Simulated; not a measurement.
## GaPt3: convergence with k mesh

Input of the first run (k mesh 2 × 2 × 2); the others differ in this setting and in those tied to it:

input.yaml

```yaml
crystal:
  lattice:
    - [3.90987758, 0.0, 0.0]
    - [0.0, 3.90987758, 0.0]
    - [0.0, 0.0, 3.90987758]
  atoms:
    - { symbol: Pt, position: [0.5, 0.0, 0.5] }
    - { symbol: Pt, position: [0.5, 0.5, 0.0] }
    - { symbol: Pt, position: [0.0, 0.5, 0.5] }
    - { symbol: Ga, position: [0.0, 0.0, 0.0] }
hamiltonian:
  xc: pbesol
  pseudopotentials: { kind: paw_fr }
magnetization:
  noncollinear: true
  spin_orbit: true
kpoints:
  mp_grid: { grid: [2, 2, 2] }
scf:
  occupations: { method: fermi_dirac, width: 0.1 }
output:
  forces: true
  stress: true
  eigenvalues: true
```

Potentials or basis: built-in PAW.

Command:

```bash
$ dft run input.yaml --threads 2 --pin off --max-ram 5632MiB --backend cpu --events-out ev --progress --plain --runs-dir out
```

The cell comes from a database or a generator and needn't be the stable form of this composition.

Hardware: 2 threads of Arm Neoverse V2 (shared host).

| k mesh | energy less the tightest run, at zero smearing (meV/atom) | pressure (GPa) | SCF cycles | CPU time (s) | peak memory (GiB) |
| --- | --- | --- | --- | --- | --- |
| 2 × 2 × 2 | -60.21 | -9.68 | 10 | 5.5 | 0.49 |
| 3 × 3 × 3 | 4.01 | -3.76 | 8 | 4.8 | 0.49 |
| 4 × 4 × 4 | -14.39 | -3.78 | 9 | 11 | 0.54 |
| 5 × 5 × 5 | 6.30 | -3.52 | 9 | 10 | 0.55 |
| 6 × 6 × 6 | 3.28 | -3.46 | 9 | 20 | 0.6 |
| 8 × 8 × 8 | -0.37 | -3.60 | 9 | 34 | 0.67 |
| 9 × 9 × 9 | -0.81 | -3.61 | 9 | 33 | 0.67 |
| 11 × 11 × 11 | 0.00 | -3.58 | 9 | 52 | 0.77 |

Against the tightest run, the energy stays within 1 meV/atom from 8 × 8 × 8 on; the pressure stays within 0.1 GPa from 8 × 8 × 8 on. Meshes of other sizes hit other points, so gaps and Fermi surfaces needn't settle smoothly. The tightest run that finished is the yardstick and may itself not be fully converged.

Caveat, for the tightest run too: the PAW data sets come from PBE, with cores solved anew for the run's functional, which leaves a small shift of forces and pressure.
